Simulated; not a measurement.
A plane-wave DFT run (scalar-relativistic PAW potentials unless the input names others): input and command.

```yaml
crystal:
  lattice:
    - [4.5171158538, 0.0, 0.0]
    - [0.0, 4.5171158538, 0.0]
    - [0.0, 0.0, 4.5171158538]
  atoms:
    - { symbol: Ca, position: [0.0, 0.0, 0.0] }
    - { symbol: Zn, position: [0.5, 0.5, 0.0] }
    - { symbol: Zn, position: [0.5, 0.0, 0.5] }
    - { symbol: Zn, position: [0.0, 0.5, 0.5] }
kpoints:
  mp_grid: { grid: [10, 10, 10] }
hamiltonian:
  xc: lda
scf:
  occupations: { method: gaussian, width: 0.1 }
output:
  forces: true
  eigenvalues: true
  stress: true
```

```bash
dft run input.yaml --threads 1 --pin off --max-ram 1331MiB --backend cpu --events-out ev --progress --plain --runs-dir out
```

Abridged log:
```
Basis set: ecut = 420 eV, 1791 PW (Γ)
Bands: 28, of which v1, the nominal top of the filled ones, is band 23 counted from 1 (22 counted from 0)
Symmetry: 48 space group operations
k-points: 56 of 1000
SCF iter   1: F=—  HF=-11511.026927 eV  |F-HF|=—  |Δ(HF+E_count)|=         —  Δρ=5.06e-3  dr2=1.69e-2  ethr=1.77e-3  ⟨swp⟩=6.9  Hψ=7118  notcnv=0
SCF iter   2: F=—  HF=-11511.024828 eV  |F-HF|=—  |Δ(HF+E_count)|=   2.10e-3  Δρ=2.35e-3  dr2=5.60e-3  ethr=3.68e-5  ⟨swp⟩=2.2  Hψ=3243  notcnv=0  defer=4
SCF iter   3: F=—  HF=-11511.024321 eV  |F-HF|=—  |Δ(HF+E_count)|=   5.07e-4  Δρ=1.65e-3  dr2=1.36e-3  ethr=1.22e-5  ⟨swp⟩=2.0  Hψ=2599  notcnv=0  defer=4
SCF iter   4: F=—  HF=-11511.023720 eV  |F-HF|=—  |Δ(HF+E_count)|=   6.00e-4  Δρ=3.31e-4  dr2=1.85e-4  ethr=2.96e-6  ⟨swp⟩=2.0  Hψ=2516  notcnv=0  defer=4
SCF iter   5: F=—  HF=-11511.023677 eV  |F-HF|=—  |Δ(HF+E_count)|=   4.32e-5  Δρ=1.04e-4  dr2=1.37e-5  ethr=4.02e-7  ⟨swp⟩=2.2  Hψ=2018  notcnv=0  defer=4
SCF iter   6: F=—  HF=-11511.023673 eV  |F-HF|=—  |Δ(HF+E_count)|=   4.33e-6  Δρ=3.14e-5  dr2=1.37e-6  ethr=2.98e-8  ⟨swp⟩=2.0  Hψ=2772  notcnv=0  defer=6
SCF iter   7: F=-11511.023672 eV  HF=-11511.023672 eV  |F-HF|=2.70e-9  |Δ(HF+E_count)|=   3.31e-7  Δρ=7.72e-6  dr2=5.63e-8  ethr=2.17e-10  ⟨swp⟩=5.2  Hψ=7235  notcnv=0
SCF 1 converged in 7 iterations: F = -11511.023672 eV  dr2 = 5.63e-8
SCF converged after 7 iterations
Free energy (F): -11511.023672 eV
Harris-Foulkes:  -11511.023672 eV  (|F-HF|=2.70e-9)
Internal energy: -11511.014145 eV  (E = F + TS)
E sigma→0 (E₀):  -11511.018909 eV
Entropy (-TS):   -0.009527 eV (-2.382 meV/atom)
Fermi energy:    6.786908 eV
--- Forces (eV/Å), atoms counted from 1 ---
  atom   1  Ca     0.00000000     0.00000000     0.00000000
  atom   2  Zn     0.00000000     0.00000000     0.00000000
  atom   3  Zn     0.00000000     0.00000000     0.00000000
  atom   4  Zn     0.00000000     0.00000000     0.00000000
--- Stress (GPa, compression-positive) ---
       -7.784732       0.000000       0.000000
        0.000000      -7.784732       0.000000
        0.000000       0.000000      -7.784732
  P = ⅓ Tr σ = -7.7847 GPa (-77.847 kbar)
```

Apart from outputs and empty bands, the input differs from a reference run on usual settings in hamiltonian.xc: "pbe" → "lda"; basis.ecutwfc: 420 → not typed. The reference, at the same geometry (not necessarily relaxed), gave pressure -3.79 GPa, largest force 0.000 eV/Å, no gap on the mesh. This run converged in 7 SCF iterations (reference: 7) with a total energy on another zero, pressure -7.78 GPa, largest force 0.000 eV/Å, no gap on the mesh.

Of two timed runs behind this (inputs of 4 atoms), the shorter took 15 s of wall time and the longer 16 s, on one thread (processor not recorded). Of these: PBE single point, 15 s. The program was a development build.
